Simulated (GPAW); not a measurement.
# MgSe (P6_3mc) in GPAW: single point with TB-mBJ

Aim: the single point of MgSe with TB-mBJ.

Everything below comes from runs of GPAW 26.7.0. Logs are shortened: lines on timing, memory, paths and dates and some standing lists are left out, and cuts for length are marked. The log counts tension as positive stress, the text compression.

## Step 1: The structure

The structure is hexagonal, space group P6_3mc (No. 186). Conventional cell: a = 4.221 Å, b = 4.221 Å, c = 6.817 Å, α = 90.00°, β = 90.00°, γ = 120.00°. Se (site symmetry 3m) has 4 Mg at 2.57 to 2.58 Å as nearest neighbours. Mg (site symmetry 3m) is surrounded by 4 Se at 2.57 to 2.58 Å.

The cell comes from a database or a generator and needn't be the stable form of this composition.

## Step 2: Single point, TB-mBJ

The input, run.py:

```python
from ase import Atoms
from ase.dft.bandgap import bandgap
from ase.io import write
from gpaw import GPAW, PW

atoms = Atoms(['Se', 'Se', 'Mg', 'Mg'],
              cell=[[4.2214672133, 0.0, 0.0],
                    [-2.1107336067, 3.655897848, 0.0],
                    [0.0, 0.0, 6.81671783]],
              scaled_positions=[[0.3333333333, 0.6666666667, 0.37668776],
                                [0.6666666667, 0.3333333333, 0.87668776],
                                [0.3333333333, 0.6666666667, 0.99831224],
                                [0.6666666667, 0.3333333333, 0.49831224]],
              pbc=True)

calc = GPAW(mode=PW(800),
            xc='TB09',
            kpts={'size': (6, 6, 4), 'gamma': True},
            occupations={'name': 'fermi-dirac', 'width': 0.05},
            nbands=28,
            convergence={'density': 1e-05, 'energy': 1e-05},
            eigensolver='cg',
            maxiter=150,
            txt='gpaw.txt')
atoms.calc = calc
energy = atoms.get_potential_energy()
calc.write('gs.gpw')
write('result.traj', atoms)
print('Fermi level:', round(calc.get_fermi_level(), 4), 'eV')
print(f'Gap: {bandgap(calc)[0]:.4f} eV, direct: {bandgap(calc, direct=True)[0]:.4f} eV')
```

Potentials or basis: GPAW PAW data sets for LDA (gpaw-data 1.2.1), pw.

Launch:

```sh
> OMP_NUM_THREADS=1 python run.py
```

gpaw.txt:

```text
___ ___ ___ _ _ _
 |   |   |_  | | | |
 | | | | | . | | | |
 |__ |  _|___|_____|  26.7.0
 |___|_|

Input parameters:
  convergence: {density: 1e-05,
                energy: 1e-05}
  eigensolver: cg
  kpts: {gamma: True,
         size: (6, 6, 4)}
  maxiter: 150
  mode: {ecut: 800.0,
         name: pw}
  nbands: 28
  occupations: {name: fermi-dirac,
                width: 0.05}
  xc: TB09

System changes: positions, numbers, cell, pbc, initial_charges, initial_magmoms

Initialize ...

species:
  Se:
    name:    Selenium
    Z:       34.0
    valence: 6
    core:    28
    charge:  0.0  # [|e|]
    compensation charges:
      type: gauss
      rc: 0.27  # [Å]
      lmax: 2
    cutoffs:
      filter: 1.77  # [Å]
      core: 2.67  # [Å]
    projectors
    | kind |    occ | energy [eV] | rcut [Å] |
    |------|--------|-------------|----------|
    |   4s |  2.000 |     -17.472 |    0.847 |
    |   4p |  4.000 |      -6.656 |    1.005 |
    |    s |        |       9.739 |    0.847 |
    |    p |        |      20.555 |    1.005 |
    |    d |        |       0.000 |    0.847 |

    Using partial waves for Se as LCAO basis

  Mg:
    name:    Magnesium
    Z:       12.0
    valence: 10
    core:    2
    charge:  0.0  # [|e|]
    compensation charges:
      type: gauss
      rc: 0.33  # [Å]
      lmax: 2
    cutoffs:
      filter: 1.86  # [Å]
      core: 0.54  # [Å]
    projectors
    | kind |    occ | energy [eV] | rcut [Å] |
    |------|--------|-------------|----------|
    |   2s |  2.000 |     -79.291 |    1.090 |
    |   3s |  2.000 |      -4.782 |    1.090 |
    |   2p |  6.000 |     -46.725 |    1.085 |
    |   3p |  0.000 |      -1.374 |    1.085 |
    |    d |        |       0.000 |    1.037 |

    Using partial waves for Mg as LCAO basis

Reference energy: -142888.807314  # eV

Spin-paired calculation

Convergence criteria:
 Maximum [total energy] change in last 3 cyles: 1e-05 eV / valence electron
 Maximum integral of absolute [dens]ity change: 1e-05 electrons / valence electron
 Maximum integral of absolute [eigenst]ate change: 4e-08 eV^2 / valence electron
 Maximum number of scf [iter]ations: 150
 (Square brackets indicate name in SCF output, whereas a 'c' in
 the SCF output indicates the quantity has converged.)

Symmetries present (total): 6

  ( 1  1  0)  ( 1  0  0)  ( 0  1  0)  ( 0 -1  0)  (-1  0  0)  (-1 -1  0)
  ( 0 -1  0)  ( 0  1  0)  (-1 -1  0)  (-1  0  0)  ( 1  1  0)  ( 1  0  0)
  ( 0  0  1)  ( 0  0  1)  ( 0  0  1)  ( 0  0  1)  ( 0  0  1)  ( 0  0  1)

144 k-points: 6 x 6 x 4 Monkhorst-Pack grid + [1/12,1/12,1/8]
24 k-points in the irreducible part of the Brillouin zone
       k-points in crystal coordinates                weights
   0:     0.00000000    0.00000000    0.00000000          1/144
   1:     0.00000000    0.00000000    0.25000000          2/144
   2:     0.00000000    0.00000000    0.50000000          1/144
   3:     0.16666667    0.00000000   -0.25000000          6/144
   4:     0.16666667    0.00000000    0.00000000          6/144
   5:     0.16666667    0.00000000    0.25000000          6/144
   6:     0.16666667    0.00000000    0.50000000          6/144
   7:     0.33333333   -0.16666667    0.00000000          6/144
   8:     0.33333333   -0.16666667    0.25000000         12/144
   9:     0.33333333   -0.16666667    0.50000000          6/144
          ...
  23:     0.50000000    0.50000000    0.50000000          3/144

Wave functions: Plane wave expansion
  Cutoff energy: 800.000 eV
  Number of coefficients (min, max): 5359, 5428
  Pulay-stress correction: 0.000000 eV/Ang^3 (de/decut=0.000000)
  Using FFTW library
  ScaLapack parameters: grid=1x1, blocksize=None
  Wavefunction extrapolation:
    Improved wavefunction reuse through dual PAW basis

Occupation numbers: Fermi-Dirac:
  width: 0.0500  # eV

Eigensolver
   CG(niter=4, rtol=3.0e-01)

Densities:
  Coarse grid: 28*28*45 grid
  Fine grid: 56*56*90 grid
  Total Charge: 0.000000

Density mixing:
  Method: separate
  Backend: msr1
  Linear mixing parameter: 0.05
  old densities: 10
  Width of damping distribution: 1.1
  Damping of long wavelength oscillations: 20

Hamiltonian:
  XC and Coulomb potentials evaluated on a 56*56*90 grid
  Using the TB09 Exchange-Correlation functional
  External potential:
    NoExternalPotential

XC parameters: TB09 with 2 nearest neighbor stencil

Number of atoms: 4
Number of atomic orbitals: 24
Number of bands in calculation: 28
Number of valence electrons: 32
Bands to converge: occupied

... initialized

Initializing position-dependent things.

Density initialized from atomic densities
Creating initial wave functions:
  24 bands from LCAO basis set
  4 bands from random numbers

        Mg
            Se

            Mg
        Se

Atomic positions and initial magnetic moments

Positions:
   0 Se    -0.000000    2.437265    2.567774    ( 0.0000,  0.0000,  0.0000)
   1 Se     2.110734    1.218633    5.976133    ( 0.0000,  0.0000,  0.0000)
   2 Mg    -0.000000    2.437265    6.805213    ( 0.0000,  0.0000,  0.0000)
   3 Mg     2.110734    1.218633    3.396854    ( 0.0000,  0.0000,  0.0000)

Unit cell:
           periodic     x           y           z      points  spacing
  1. axis:    yes    4.221467    0.000000    0.000000    28     0.1306
  2. axis:    yes   -2.110734    3.655898    0.000000    28     0.1306
  3. axis:    yes    0.000000    0.000000    6.816718    45     0.1515

  Lengths:   4.221467   4.221467   6.816718
  Angles:   90.000000  90.000000 120.000000

Effective grid spacing dv^(1/3) = 0.1439

iter:   1  5440.192545
iter:   2  5435.050474   +1.61  -1.14
iter:   3  5439.662660   +0.49  -1.06
iter:   4  5440.780119   -0.35  -1.10
iter:   5  5442.958215   -1.27  -1.14
iter:   6  5445.801555   -1.39  -1.24
iter:   7  5449.590364   -1.08  -1.39
iter:   8  5450.412602   -1.28  -1.63
iter:   9  5451.075261   -1.41  -2.04
iter:  10  5451.346436   -1.77  -2.37
iter:  11  5451.693589   -2.59  -2.47
[... 20 lines left out ...]
iter:  32  5450.734438   -6.08  -4.53
iter:  33  5450.735276   -6.07  -4.42
iter:  34  5450.752107   -5.71  -4.29
iter:  35  5450.744708   -5.93  -4.21
iter:  36  5450.729969   -5.98  -4.21
iter:  37  5450.737926   -5.66  -4.33
iter:  38  5450.741602   -6.41  -4.27
iter:  39  5450.735946   -6.46  -4.24
iter:  40  5450.738644   -6.71  -4.63
iter:  41  5450.738614   -6.91  -4.55
iter:  42  5450.738172   -7.69c -4.39
iter:  43  5450.733547   -7.12  -4.42
iter:  44  5450.732305   -6.33  -4.97
iter:  45  5450.729139   -7.53c -4.81
iter:  46  5450.729490   -6.96  -5.28c
iter:  47  5450.729236   -7.63c -5.43c
iter:  48  5450.728791   -8.29c -6.14c
iter:  49  5450.729344   -8.58c -6.06c
iter:  50  5450.728653   -8.55c -5.98c
iter:  51  5450.729310   -8.37c -5.90c
iter:  52  5450.728737   -8.35c -5.82c
iter:  53  5450.729061   -8.45c -5.74c
iter:  54  5450.729104   -8.71c -6.44c
iter:  55  5450.729047c  -9.39c -6.68c

Converged after 55 iterations.

Dipole moment: (-0.000002, 0.000001, 3.896390) |e|*Ang

Energy contributions relative to reference atoms: (reference = -142888.807314)

Kinetic:        +13.586216
Potential:       -7.073551
External:        +0.000000
XC:            +5444.824639
Entropy (-ST):   -0.000000
Local:           -0.608256
SIC:             +0.000000
--------------------------
Free energy:   +5450.729047
Extrapolated:  +5450.729047

Showing only first 2 kpts
 Kpt  Band  Eigenvalues  Occupancy
  0    14      1.88243    2.00000
  0    15      1.94035    2.00000
  0    16      5.98372    0.00000
  0    17      6.96851    0.00000

  1    14      1.81923    2.00000
  1    15      1.81925    2.00000
  1    16      6.61560    0.00000
  1    17      7.11031    0.00000

Fermi level: 3.01756

Gap: 4.043 eV
Transition (v -> c):
  (s=0, k=0, n=15, [0.00, 0.00, 0.00]) -> (s=0, k=0, n=16, [0.00, 0.00, 0.00])
No difference between direct/indirect transitions
Writing to gs.gpw (mode='')
```

Wall time 5.9 min (1 thread of Arm Neoverse V2, shared host); peak memory 0.35 GiB.

What came out:

| Property | Result |
| --- | --- |
| Band gap on the k mesh | 4.04 eV, direct |

Caveat: a model potential gives levels but no total energy.
